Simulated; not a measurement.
## Calculated with an electronic-structure code: NbPS, single run

The command:

```bash
dft run input.yaml --threads 1 --pin off --max-ram 2560MiB --backend cpu --events-out ev --progress --plain --runs-dir out
```

The input file (plane waves):

```yaml
crystal:
  lattice:
    - [0.0, 0.0, 4.757154]
    - [3.461396, 0.0, 0.0]
    - [1.730698, 5.980422, -2.378577]
  atoms:
    - { symbol: Nb, position: [0.6232, 0.8768, 0.2464] }
    - { symbol: Nb, position: [0.3768, 0.1232, 0.7536] }
    - { symbol: P, position: [0.235, 0.5, 0.0] }
    - { symbol: P, position: [0.765, 0.5, 0.0] }
    - { symbol: S, position: [0.212, 0.788, 0.424] }
    - { symbol: S, position: [0.788, 0.212, 0.576] }
  symmetry: { detect: false }
kpoints:
  mp_grid: { grid: [5, 5, 5], shift: [0, 0, 0] }
magnetization:
  spin_polarized: false
scf:
  occupations: { method: fermi_dirac, width: 0.0123 }
hamiltonian:
  pseudopotentials: { kind: paw }
  xc: revpbe
  hubbard: { sites: [{ species: Nb, l: d, u_eff: 8.0 }], double_counting: fll }
basis:
  ecutwfc: 420
output:
  forces: true
  stress: true
  eigenvalues: true
```

Origin of the cell: a database entry, scaled a little.

Output (shortened):

```
Nb: projections on atomic orbitals take those of the free atom [Ar 3d10] 4s2 4p6 4d4 5s1, of charge +0.00 (hamiltonian.pseudopotentials.projection_atoms); the dataset's partial waves leave at […]
P: projections on atomic orbitals take those of the free atom [Ne] 3s2 3p3, of charge +0.00 (hamiltonian.pseudopotentials.projection_atoms); the dataset's partial waves leave at most 1.0e-7 o […]
S: projections on atomic orbitals take those of the free atom [Ne] 3s2 3p4, of charge +0.00 (hamiltonian.pseudopotentials.projection_atoms); the dataset's partial waves leave at most 1.6e-7 o […]
Pseudopotentials: kind: paw
Pseudopotential: Nb, paw, valence charge 13, recommended cutoff 420 eV (normal), Nb.paw
Pseudopotential: P, paw, valence charge 5, recommended cutoff 420 eV (normal), P.paw
Pseudopotential: S, paw, valence charge 6, recommended cutoff 420 eV (normal), S.paw
Functional definition: revPBE
  exchange = pbe_x(kappa = kappa, mu = beta*pi^2/3)
  correlation = pbe_c(beta = beta)
Crystal: 6 atoms, lattice volume = 98.476 Å³
Basis set: ecut = 420 eV, 1905 PW (Γ), exchange–correlation on 64×48×90 points (8 copies of the dense FFT grid, shifted against one another)
[… 12 lines left out …]
Initial density: superposition of atomic densities (chi_scale 0.1, normalization cell, long waves of neutral atoms under a Hubbard term (reshape's long-wave potential 0.05 eV rms, cloud 2.71 Å wide))
Functional: x = revpbe(κ = 1.245, μ = 0.219515), c = pbe(β = 0.066725)
SCF iter   1: F=—  HF=-12427.236185 eV  Δρ=7.08e-2  dr2=9.45e0
SCF iter   2: F=—  HF=-12425.758144 eV  Δρ=3.69e-2  dr2=2.42e0  defer=68
SCF iter   3: F=—  HF=-12425.561874 eV  Δρ=1.26e-2  dr2=1.65e-1  defer=68
SCF iter   4: F=—  HF=-12425.729263 eV  Δρ=5.45e-3  dr2=2.02e-2  defer=74
SCF iter   5: F=—  HF=-12425.781775 eV  Δρ=1.80e-3  dr2=2.67e-3  defer=74
SCF iter   6: F=—  HF=-12425.782156 eV  Δρ=6.04e-4  dr2=3.57e-4  defer=68
SCF iter   7: F=—  HF=-12425.782574 eV  Δρ=2.86e-4  dr2=1.08e-4  defer=68
SCF iter   8: F=—  HF=-12425.782661 eV  Δρ=1.27e-4  dr2=2.09e-5  defer=68
SCF iter   9: F=—  HF=-12425.782669 eV  Δρ=5.40e-5  dr2=2.44e-6  defer=68
SCF iter  10: F=—  HF=-12425.782679 eV  Δρ=2.95e-5  dr2=8.48e-7  defer=68
SCF iter  11: F=—  HF=-12425.782682 eV  Δρ=1.63e-5  dr2=5.83e-7  defer=68
SCF iter  12: F=-12425.782682 eV  HF=-12425.782682 eV  Δρ=4.52e-6  dr2=2.29e-8
SCF 1 converged in 12 iterations: F = -12425.782682 eV  dr2 = 2.29e-8
SCF converged after 12 iterations
Free energy (F): -12425.782682 eV
Harris-Foulkes:  -12425.782682 eV  (|F-HF|=1.15e-9)
Internal energy: -12425.782682 eV  (E = F + TS)
E sigma→0 (E₀):  -12425.782682 eV
Entropy (-TS):   -0.000000 eV (-0.000 meV/atom)
Fermi energy:    13.299428 eV
--- Per-component energies (eV) ---
  E_band       = -164.428950
  E_kinetic    = 1147.607575
  E_local      = -2128.904244  (includes V_loc(G=0)·N_el)
  E_nonlocal   = 357.348542
  E_hartree    = 709.551466
  E_xc         = -673.008471
  E_vxc        = -727.675011  (∫ρ·V_xc dr)
  E_hubbard    = 17.384304  (on-site DFT+U / exact-exchange correction)
  E_vhub       = 3.332883  (the Hubbard potential's part of the band-sum identity)
  E_paw        = -8502.946737  (= ΣΔE_a)
  E_vpaw       = -235.240559  (= ΣTr[D̂ρ^β])
  E_aug_tail   = 0.000023  (compensation charges beyond the density's cutoff)
  E_ewald      = -3352.589465
  E_core_change = -0.225675  (= ΣΔE_core)
  E_smearing   = -0.000000  (= −TS)
  Σ components = -12425.782682   (vs F -12425.782682, Δ=0.00e0)
--- Forces (eV/Å), atoms counted from 1 ---
  atom   1  Nb    -0.000000    -0.461745    -0.000003
  atom   2  Nb    -0.000000     0.461869     0.000003
  atom   3  P     -0.000001    -0.000096    -0.836565
  atom   4  P      0.000001    -0.000098     0.836566
  atom   5  S     -0.000000     0.031154     0.000000
  atom   6  S      0.000000    -0.031075    -0.000000
  max |Σ_I F_I| component: 9.04e-6 eV/Å
--- Stress (GPa, compression-positive) ---
       12.918191       0.000001       0.000012
        0.000001       2.608845      -0.000007
        0.000012      -0.000007       8.218880
  P = ⅓ Tr σ = 7.9153 GPa (79.153 kbar)
Occupation matrices written to <dir>
```

Caveats: forces of this functional can be a tenth off on datasets made under PBE.

The run took 56 s of wall time on 1 CPU thread(s) of a shared host, from the program's own first density.
